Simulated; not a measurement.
SnSb:

```
Sb Sn
1.0
     0.00000    3.06500    3.06500
     3.06500    0.00000    3.06500
     3.06500    3.06500    0.00000
Sb Sn
1 1
Direct
  0.50000 0.50000 0.50000
  0.00000 0.00000 0.00000
```

Measurements of this composition are mostly on another form, of space group No. 166.

* Program: an electronic-structure code
* Task: relaxation of cell and atoms
* Functional: LDA
* Potentials or basis: all-electron LAPW, relativistic spinors
* Basis error allowed: 0.001 eV/atom
* k mesh: 6 × 6 × 6
* Occupations: gaussian, width 0.05 eV
* Spin: spin-orbit coupling, no magnetisation

At the start: volume 28.79 Å³/atom.

Problem. How do energy, volume and symmetry change on relaxing?

Solution. Over 5 steps the energy falls by 9.8 meV/atom and the volume is 27.57 Å³/atom (-4.3 %); space group Fm-3m (No. 225, to 0.05 Å).

Step by step:
```
step  energy change (eV)  largest force (eV/Å)  volume (Å³)
   1              0.0000                0.0000        57.59
   2             -0.0117                0.0000        53.67
   3             -0.0196                0.0000        55.26
   4             -0.0196                0.0000        55.13
   5             -0.0196                0.0000        55.13
```

Final structure:
```
CELL_PARAMETERS angstrom
0.00000 3.02085 3.02085
3.02085 0.00000 3.02085
3.02085 3.02085 0.00000
ATOMIC_POSITIONS crystal
Sb 0.50000 0.50000 0.50000
Sn 0.00000 0.00000 0.00000
```

Caveat: the k mesh is thin for a metal, which can move the energy by tens of meV per atom.

Time and hardware: the LDA cell relaxation with spin-orbit coupling behind this (2 atoms in its input) needed 2.1 min of wall time on one thread of Arm Neoverse V1, with a peak memory of 0.44 GiB. Command: `dft run input.yaml --threads 1 --pin off --max-ram 3072MiB --backend cpu --events-out ev --progress --plain --runs-dir out`. The host was shared, and the program was a development build.
